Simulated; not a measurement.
Input and command of a calculation (plane waves; scalar-relativistic PAW potentials unless the input names others):

```yaml
crystal:
  lattice:
    - [3.3587896201, 0.0, 0.0]
    - [0.0, 3.3587896201, 0.0]
    - [0.0, 0.0, 3.3587896201]
  atoms:
    - { symbol: Na, position: [0.0, 0.0, 0.0] }
    - { symbol: Cl, position: [0.5, 0.5, 0.5] }
basis:
  ecutwfc: "400 K"
kpoints:
  mp_grid: { grid: [6, 6, 6] }
hamiltonian:
  xc: pbe
scf:
  occupations: { method: gaussian, width: 0.02 }
  max_iter: 60
output:
  forces: true
  eigenvalues: true
  stress: true
```

```bash
dft run input.yaml --threads 1 --pin off --max-ram 2560MiB --backend cpu --events-out ev --progress --plain --runs-dir out
```

Task: What will the program do with this input?

Result: The program refuses it, because of a cutoff in the wrong unit (basis.ecutwfc: 420 → "400 K"). With the sound run's settings it is accepted.

Abridged log:
```
Error: inconsistent input (basis.ecutwfc, kpoints): the smallest per-k basis holds n_pw = 0 plane waves (k-point 1, counted from 0 among those solved) but the deck needs at least 9 band(s) per channel, and no run solves more bands than the smallest per-k basis has plane waves; raise basis.ecutwfc until the smallest per-k basis, which caps the automatic band count, holds at least 9 plane waves
```